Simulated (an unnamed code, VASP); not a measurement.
## BP: VASP beside the unnamed code

The input INCAR:

```
SYSTEM = BP
  PREC = Accurate
  ENCUT = 520
  EDIFF = 1E-6
  ISMEAR = -1
  SIGMA = 0.05
  LREAL = .False.
  LASPH = .True.
  NELM = 80
  ALGO = Normal
  ISIF = 2
  LWAVE = .False.
  LCHARG = .False.
  GGA = PE
  NBANDS = 16
```

File KPOINTS:

```
Automatic mesh
0
Gamma
  7 7 4
  0 0 0
```

POSCAR

```
BP
1.0
    3.1245493234      0.0000000000      0.0000000000
   -1.5622746617      2.7059390895      0.0000000000
    0.0000000000      0.0000000000      5.2900735300
P B
2 2
Direct
    0.3333333333      0.6666666667      0.3745926600
    0.6666666667      0.3333333333      0.8745926600
    0.3333333333      0.6666666667      0.0004073400
    0.6666666667      0.3333333333      0.5004073400
```

Contents of input.yaml:

```yaml
crystal:
  lattice:
    - [3.1245493234, 0.0, 0.0]
    - [-1.5622746617, 2.7059390895, 0.0]
    - [0.0, 0.0, 5.29007353]
  atoms:
    - { symbol: P, position: [0.3333333333, 0.6666666667, 0.37459266] }
    - { symbol: P, position: [0.6666666667, 0.3333333333, 0.87459266] }
    - { symbol: B, position: [0.3333333333, 0.6666666667, 0.00040734] }
    - { symbol: B, position: [0.6666666667, 0.3333333333, 0.50040734] }
hamiltonian:
  xc: pbe
  pseudopotentials: { kind: paw }
kpoints:
  mp_grid: { grid: [7, 7, 4] }
scf:
  occupations: { method: fermi_dirac, width: 0.05 }
output:
  forces: true
  stress: true
  eigenvalues: true
  write_density: true
  write_potential: true
  elf: true
  volumetric_format: npy
```

Change from the starting cell: strain = -0.02.

Alike in both runs: task single point; functional PBE; k mesh 7 × 7 × 4; occupations fermi-dirac, width 0.05 eV; no spin polarisation.

|  | VASP | unnamed code |
| --- | --- | --- |
| version | VASP 6.6.1 | unnamed code |
| potentials or method | VASP PAW PBE potentials, release 64 (P, B) | unnamed-code PAW |
| plane-wave cutoff (eV) | 520 | 420 |
| valence electrons in the cell | 16 | 16 |

|  | VASP | unnamed code | unnamed code less VASP |
| --- | --- | --- | --- |
| gap on the k mesh at the Fermi level (eV) | 1.13 | 1.14 | +0.008 |
| least direct gap on the mesh (eV) | 2.84 | 2.84 | +0.005 |
| pressure (GPa) | 8.9 | 9.1 | +0.28 |
| largest component of the traceless stress (GPa) | 7.03 | 7.01 | -0.017 |
| rms of the force components (eV/Å) | 0.116 | 0.118 | +0.0019 |

Atom by atom the forces differ by 0.002 eV/Å (rms over components).

Caveats: an odd mesh through Γ misses points on the zone boundary, where band edges often lie (VASP); odd divisions of the mesh miss points on the zone boundary, where band edges often lie, so the gap on the mesh can be too wide (unnamed code).

How long it took:

- unnamed code: 1.1 s of wall time on 2 threads of an Arm Neoverse V2, started by `dft run input.yaml --threads 2 --pin off --max-ram 5632MiB --backend cpu --events-out ev --progress --plain --runs-dir out`.

Each run was timed once on a host shared with other jobs, which can slow it. A run may also have computed things that aren't shown. The unnamed code was a development build.
